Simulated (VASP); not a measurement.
The system is InTe.

```xyz
2
Lattice="0.0000 2.8850 2.8850 2.8850 0.0000 2.8850 2.8850 2.8850 0.0000" Properties=species:S:1:pos:R:3 pbc="T T T"
In    0.0000    0.0000    0.0000
Te    2.8850    2.8850    2.8850
```

| Property | Result |
| --- | --- |
| Program | VASP 6.6.1 |
| Task | relaxation of cell and atoms |
| Functional | PBE |
| Potentials or basis | VASP PAW PBE potentials, release 64 (In_d, Te) |
| Cutoff | 600 eV |
| k mesh | 6 × 6 × 6 |
| Occupations | gaussian, width 0.1 eV |
| Spin | no spin polarisation |

At the start: pressure 19.3 GPa; volume 24.01 Å³/atom.

Problem. How do energy, volume and symmetry change on relaxing?

Solution. Over 3 steps the energy falls by 331.9 meV/atom and the volume is 31.03 Å³/atom (+29.2 %); space group Fm-3m (No. 225, to 0.05 Å).

The path:
| step | energy change (eV) | largest force (eV/Å) | pressure (GPa) | volume (Å³) |
| --- | --- | --- | --- | --- |
| 1 | 0.0000 | 0.0000 | 19.35 | 48.03 |
| 2 | -0.5552 | 0.0000 | -3.56 | 71.13 |
| 3 | -0.6637 | 0.0000 | 0.22 | 62.07 |

Final structure:
```
CELL_PARAMETERS angstrom
0.00000 3.14256 3.14256
3.14256 0.00000 3.14256
3.14256 3.14256 0.00000
ATOMIC_POSITIONS crystal
In 0.00000 0.00000 0.00000
Te 0.50000 0.50000 0.50000
```

Caveat: the volume moved by over 15 % at a fixed basis, so the end points are rough; the volume moved by +29 % from the deposited cell, more than functionals usually miss.

Timing: the PBE cell relaxation behind this (2 atoms in its input) took 45 s of wall time on one MPI rank of AMD EPYC 9R45 (Zen 5). The command was `mpirun -np 1 vasp_std > vasp.out`. The host was shared, so the time is rough.
